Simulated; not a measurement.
**Li$_{3}$Ga$_{2}$: do energies and stresses tell the same story?**

All numbers below come from an electronic-structure code, DFT PBE, scalar-relativistic, plane waves, PAW.

Settings: cutoff 420 eV, Γ-centred mesh 12×12×12 on the computed 5-atom cell, Gaussian smearing of 0.10 eV; no spin polarisation.

Relaxed cell: R-3m, a = 4.372 Å, b = 4.372 Å, c = 13.815 Å, α = 90.00°, β = 90.00°, γ = 120.00°, 5 atoms in the primitive cell. Whether it is the stable form of this composition wasn't checked.

Energies at zero smearing and pressures from the stress tensor, at volumes with shape and atoms relaxed:
```json
{"V (Å³/atom)": "13.418", "E − E(first) (meV/atom)": "0.00", "P (GPa)": "6.31"}
{"V (Å³/atom)": "13.876", "E − E(first) (meV/atom)": "-15.13", "P (GPa)": "4.35"}
{"V (Å³/atom)": "14.333", "E − E(first) (meV/atom)": "-25.07", "P (GPa)": "2.67"}
{"V (Å³/atom)": "14.791", "E − E(first) (meV/atom)": "-30.55", "P (GPa)": "1.23"}
{"V (Å³/atom)": "15.248", "E − E(first) (meV/atom)": "-32.24", "P (GPa)": "0.00"}
{"V (Å³/atom)": "15.705", "E − E(first) (meV/atom)": "-30.69", "P (GPa)": "-1.05"}
{"V (Å³/atom)": "16.163", "E − E(first) (meV/atom)": "-26.37", "P (GPa)": "-1.94"}
{"V (Å³/atom)": "16.773", "E − E(first) (meV/atom)": "-17.00", "P (GPa)": "-2.93"}
```

Task: Check P = −dE/dV between neighbouring volumes, and get the bulk modulus from the pressures alone.

Result: With 1 eV/Å³ = 160.2 GPa:
| middle V (Å³/atom) | −ΔE/ΔV (GPa) | mean P (GPa) |
| --- | --- | --- |
| 13.647 | 5.301 | 5.331 |
| 14.104 | 3.480 | 3.512 |
| 14.562 | 1.921 | 1.951 |
| 15.019 | 0.592 | 0.618 |
| 15.477 | -0.544 | -0.521 |
| 15.934 | -1.513 | -1.495 |
| 16.468 | -2.462 | -2.439 |

The two differ by 0.03 GPa at most. The mean of two end pressures misses the average over a step by about ΔV² P″/12, up to 0.03 GPa here; with that taken off 0.01 GPa remains. Around V = 15.248 Å³/atom, the two neighbours give B = −V ΔP/ΔV = 15.248 × 2.28 / 0.915 = 38.0 GPa, against B0 = 37.7 GPa from the Birch–Murnaghan fit of the energies.

Wall-clock times with 5 atoms in the input, where recorded: PBE fixed-volume relaxation (7 runs), 41 to 70 s each; PBE cell relaxation, 85 s; PBE single point, 94 s. They ran on one thread of Arm Neoverse V2. Launch command: `dft run input.yaml --threads 1 --pin off --max-ram 2560MiB --backend cpu --events-out ev --progress --plain --runs-dir out`. This isn't a like-for-like benchmark. The hosts were shared with other jobs. The program was a development build.
